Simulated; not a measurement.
AlGaP$_{2}$: strain energy, fitted

AlGaP$_{2}$, P-4m2, a = 3.896 Å, c = 5.502 Å. The structure is a Materials Project entry; whether it is the stable form wasn't checked. The program: PBE, PAW, 420 eV, Γ-centred 8×8×6 mesh on 4 atoms, Gaussian smearing 0.02 eV; no spin polarisation. Series: shear of c along a, cell held, atoms relaxed; x is the strain in per cent (engineering shear). y is the free energy over the unstrained cell, V0 = 20.879 Å³/atom. Symmetry makes y even in x.

```tsv
x (%)	y (meV/atom)
0.0	0.00
1.5	0.91
3.0	3.64
4.5	8.17
6.0	14.50
9.0	?
```

Question: Fit y = c2 x² + c4 x⁴ to the other rows, turn c2 into a modulus, and predict the missing energy.

Answer: Least squares on the rows shown. y = 0.40459 x² − 5.0662×10⁻⁵ x⁴. In eV per unit strain² c2 is 4.046; this is the shear stiffness (E = ½ C V0 γ²): 2 × 4.046 × 160.2 / (20.879) = 62 GPa. At x = 9.0 the fit asked for gives 32.44 meV/atom. The run gave 32.50 meV/atom, so the fit is 0.06 meV/atom too low, a small miss on the scale of the series. The form still works here, 50 % of the fitted range beyond its end.

Time and hardware: 12 of the runs behind this (inputs of 4 atoms) took 2.9 to 25 s of wall time each (median 19 s), on one thread of AMD EPYC 9R45 (Zen 5). Of these: PBE single point, 2.9 s; PBE relaxation (5 runs), 21 to 25 s each. Each time covers all that its run computed. The hosts were shared with other jobs. The program was a development build.
